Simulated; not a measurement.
NbRh: the effect of strain

NbRh:

```
CELL_PARAMETERS angstrom
4.41980 0.00000 0.00000
0.00000 2.81300 0.00000
0.00000 0.00000 4.80800
ATOMIC_POSITIONS crystal
Rh 0.75000 0.50000 0.32800
Rh 0.25000 0.50000 0.67200
Nb 0.75000 0.00000 0.81800
Nb 0.25000 0.00000 0.18200
```

The cell isn't the ideal one: strained by -2 %.

Alike in all runs:

```yaml
Program: an electronic-structure code
Task: relaxation of the atoms
Functional: PBE
Potentials_or_basis: built-in PAW
Cutoff: "420 eV (not typed: the program's choice for these potentials)"
k_mesh: 5 × 7 × 5
Occupations: fermi-dirac, width 0.05 eV
Spin: no spin polarisation
```

Each run relaxes the cell or the atoms first.

Question: One run gave: pressure 8.4 GPa. Which strain did it use?
A. -0.02
B. -0.01
C. 0.01

Answer: C.

```csv
strain,pressure (GPa)
-0.02,16.7
-0.01,13.7
0.01,8.4
```

Caveats: the thresholds are loose for stress.

Timing: 3 timed runs behind this (PBE relaxation; inputs of 4 atoms) took 7 to 9.3 s of wall time each, on 2 threads of Arm Neoverse V2. The hosts were shared, so the times are rough. The program was a development build.
